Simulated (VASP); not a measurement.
The system is HfOs.

```
Os Hf
1.0
     3.23900    0.00000    0.00000
     0.00000    3.23900    0.00000
     0.00000    0.00000    3.23900
Os Hf
1 1
Direct
  0.50000 0.50000 0.50000
  0.00000 0.00000 0.00000
```

- Program: VASP 6.6.1
- Task: relaxation of cell and atoms
- Functional: LAK
- Potentials or basis: VASP PAW PBE potentials, release 64 (Os, Hf_pv)
- Cutoff: 600 eV
- k mesh: 8 × 8 × 8
- Occupations: methfessel-paxton, width 0.1 eV
- Spin: no spin polarisation

At the start: pressure 7.5 GPa; volume 16.99 Å³/atom.

How do energy, volume and symmetry change on relaxing?

Over 4 steps the energy falls by 12.7 meV/atom and the volume is 17.53 Å³/atom (+3.2 %); space group Pm-3m (No. 221, to 0.05 Å).

The path:
| step | energy change (eV) | largest force (eV/Å) | pressure (GPa) | volume (Å³) |
| --- | --- | --- | --- | --- |
| 1 | 0.0000 | 0.0000 | 7.52 | 33.98 |
| 2 | 0.1326 | 0.0000 | -15.70 | 38.06 |
| 3 | -0.0254 | 0.0000 | -0.20 | 35.09 |
| 4 | -0.0254 | 0.0000 | 0.02 | 35.06 |

Final structure:
```yaml
crystal:
  lattice:
    - [3.27308, 0.00000, 0.00000]
    - [0.00000, 3.27308, 0.00000]
    - [0.00000, 0.00000, 3.27308]
  atoms:
    - { symbol: Os, position: [0.50000, 0.50000, 0.50000] }
    - { symbol: Hf, position: [0.00000, 0.00000, 0.00000] }
```

Caveat: the PAW data sets were made with another functional, which shifts forces and pressure a little.

Cost: the LAK cell relaxation behind this (2 atoms in its input) took 3.2 min of wall time on one MPI rank of Intel Xeon Platinum 8488C (Sapphire Rapids). The command was `mpirun -np 1 vasp_std > vasp.out`. The host was shared, so the time is rough.
